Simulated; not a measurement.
Computed with DFT PBE, scalar-relativistic, plane waves, PAW, and for the lanthanide a 4f-in-core norm-conserving potential. All cells share a 630 eV cutoff and Γ-centred k meshes spaced about 0.3 Å⁻¹ or finer (0.25 for metals, 2π included). No spin polarisation.

A search over trial structures of DyZn gave this relaxed cell.

```yaml
crystal:
  lattice:
    - [3.55624, 0.00000, 0.00000]
    - [0.00000, 3.55624, 0.00000]
    - [0.00000, 0.00000, 3.55624]
  atoms:
    - { symbol: Dy, position: [0.50000, 0.50000, 0.50000] }
    - { symbol: Zn, position: [0.00000, 0.00000, 0.00000] }
```

Task: Is this structure dynamically stable?

Result: As far as tested, yes. The phonons on a 4×4×4 q mesh of the computed 2-atom cell show no imaginary mode. (Phonon run: 12×12×12 k mesh, Gaussian smearing of 0.10 eV.) After random moves of the atoms it relaxes back. The optical modes at Γ lie at 130 cm⁻¹, and the highest mode on the mesh lies at 138 cm⁻¹. The cell is of the caesium chloride type. Around Dy lie 8 Zn at 3.08 Å and 6 Dy at 3.56 Å; Zn has 8 Dy at 3.08 Å and 6 Zn at 3.56 Å. It has the structure into which a cell as deposited in COD relaxes.

Phonons of metals hang on the k mesh and the smearing.

The lanthanide is trivalent by construction, without f bands, f moments or other valences.

Wall times, where recorded: PBE cell relaxation (3 runs, 2 atoms), 28 to 64 s each on one thread; PBE phonon run, 11 min on 3 threads. They ran on Arm Neoverse V1. The times give a sense of scale, and aren't a controlled comparison. The hosts were shared, and the program was a development build.
